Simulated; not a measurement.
The system is TiAs.

```
As Ti
1.0
     3.68019    0.00000    0.00000
    -1.84009    3.18714    0.00000
     0.00000    0.00000    6.02367
As Ti
2 2
Direct
  0.33333 0.66667 0.25000
  0.66667 0.33333 0.75000
  0.00000 0.00000 0.00000
  0.00000 0.00000 0.50000
```

The cell is a database's computed one.

Base run:

| Quantity | Value |
| --- | --- |
| Program | unnamed code |
| Functional | LDA |
| Potentials or basis | built-in PAW |
| Cutoff | 420 eV |
| Density cutoff | 1680 eV |
| k mesh | 6 × 6 × 4 |
| Occupations | fermi-dirac, width 0.05 eV |
| Spin | spin-orbit coupling, no magnetisation |

Its results: band gap on the k mesh none (metal or under the smearing width); pressure -6.8 GPa.

Problem. The run is repeated on the same cell with these changes: functional from LDA to r2SCAN; cutoff from 420 eV to 500 eV; density cutoff from 1680 eV to 2000 eV. What comes out?

Solution. Band gap on the k mesh none (metal or under the smearing width); pressure -0.3 GPa.

Caveats: the PAW data sets come from PBE, with cores solved anew for the run's functional, which leaves a small shift of forces and pressure.

Not every run made on this cell is shown here.

Wall-clock times with 4 atoms in the input: LDA band structure with spin-orbit coupling, 84 s; r2SCAN band structure with spin-orbit coupling, 2.4 min. They ran on one thread of Intel Xeon at 2.3 GHz. Each time covers all that its run computed. The hosts were shared, so the times are rough. The program was a development build.
